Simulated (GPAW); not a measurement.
Runs of GPAW 26.7.0 on Te. Symmetry: P3_121, No. 152, trigonal system. The conventional cell has a = 4.454 Å, b = 4.454 Å, c = 5.924 Å, α = 90.00°, β = 90.00°, γ = 120.00°. Te (site symmetry 2) has 2 Te at 2.86 Å as nearest neighbours. 

```csv
task,level,potentials or basis,spin,cell,k mesh,cutoff (eV),smearing,eigensolver,maxiter,band path,band points,spin axis theta (degrees),mesh quality,gap on the mesh (eV),pressure (GPa),relaxed volume (Å³/atom),largest force (eV/Å)
band structure,TPSS,"GPAW PAW data sets (gpaw-data 1.2.1), pw","SOC, no magnetisation",as given,5 × 5 × 3,600,fermi-dirac 0.05 eV,davidson,150,"GMKGALHA,LM,KH",60,90,not flagged,-,0.6,-,-
relaxation of cell and atoms,BLYP+D4,"PAW data sets generated in the run's folder for this functional, pw",off,relaxed,7 × 7 × 5,600,fermi-dirac 0.05 eV,davidson,150,-,-,-,not flagged,0.47,-0.1,33.36,0.02
band structure,C09-vdW,"GPAW PAW data sets (gpaw-data 1.2.1), pw","SOC, no magnetisation",as given,5 × 5 × 3,600,fermi-dirac 0.05 eV,-,150,"GMKGALHA,LM,KH",60,0,not flagged,-,-,-,0.17
relaxation of cell and atoms,BLYP+D3(BJ),"PAW data sets generated in the run's folder for this functional, pw",off,relaxed to 10 GPa,7 × 7 × 5,600,fermi-dirac 0.05 eV,davidson,150,-,-,-,not flagged,(a),10.0,-,-
relaxation of cell and atoms,r2SCAN+D3(BJ),"GPAW PAW data sets (gpaw-data 1.2.1), pw",off,relaxed,5 × 5 × 3,600,fermi-dirac 0.05 eV,-,150,-,-,-,not flagged,(b),0.0,33.89,0.02
single point,LDA,"the program's PAW data sets (release 1.2.1) made for this functional, pw",off,as given,7 × 7 × 5,600,gaussian 0.02 eV,-,150,-,-,-,not flagged,0.57,-2.4,-,0.01
relaxation of cell and atoms,revPBE+D4,"the program's PAW data sets (release 1.2.1) made for this functional, pw",off,relaxed to -2 GPa,7 × 7 × 5,600,fermi-dirac 0.05 eV,-,150,-,-,-,not flagged,(c),-2.1,-,0.03
single point,PBEsol0,"GPAW PAW data sets (gpaw-data 1.2.1), pw",off,as given,3 × 3 × 2,450,fermi-dirac 0.05 eV,-,60,-,-,-,coarse,1.24,-,-,0.65
relaxation of cell and atoms,revPBE+D3(BJ),"the program's PAW data sets (release 1.2.1) made for this functional, pw",off,relaxed,7 × 7 × 5,600,fermi-dirac 0.05 eV,-,150,-,-,-,not flagged,0.41,-0.2,30.76,0.05
relaxation of cell and atoms,LDA,"the program's PAW data sets (release 1.2.1) made for this functional, pw",off,relaxed to 1 GPa,7 × 7 × 5,600,fermi-dirac 0.05 eV,-,150,-,-,-,not flagged,0.33,0.8,-,0.05
band structure,PBEsol,"PAW data sets generated in the run's folder for this functional, pw",off,as given,7 × 7 × 5,600,fermi-dirac 0.05 eV,-,150,"GMKGALHA,LM,KH",60,-,not flagged,-,-1.3,-,0.07
```

Question: Fill in the values left out.

Answer: (a) none; (b) 1.10; (c) 0.52.

Caveats: some runs use coarse meshes; spin-orbit coupling is left out, which moves the levels of the heavy elements (some runs); an odd mesh through Γ misses points on the zone boundary, where band edges often lie (some runs); the real-space grid changes only in steps as the cell moves (some runs); the PAW data sets were made with another functional, which shifts forces and pressure a little (some runs); spin-orbit coupling was added after a scalar SCF, so levels and gaps hold it while energy, forces, pressure and moments don't (some runs); this program's spin-orbit splittings come out too wide for heavy elements (some runs); the volume moved by over 15 % at a fixed basis, so the end points are rough (some runs).

A k mesh can miss the band edges, and rows without SOC leave out spin-orbit coupling on Te.

Runs at the PBE level aren't shown here.

Cost: 11 timed runs behind this (inputs of 3 atoms) needed 80 s to 33 min of wall time each (median 8.2 min), on one thread of Arm Neoverse V1 or Arm Neoverse V2. Among them: LDA single point, 80 s; PBEsol band structure, 2.7 min; BLYP+D4 cell relaxation, 8 min; LDA cell relaxation, 10 min; BLYP+D3(BJ) cell relaxation, 14 min; r2SCAN+D3(BJ) cell relaxation, 33 min. The times give a sense of scale, and aren't a controlled comparison. The hosts were shared with other jobs.
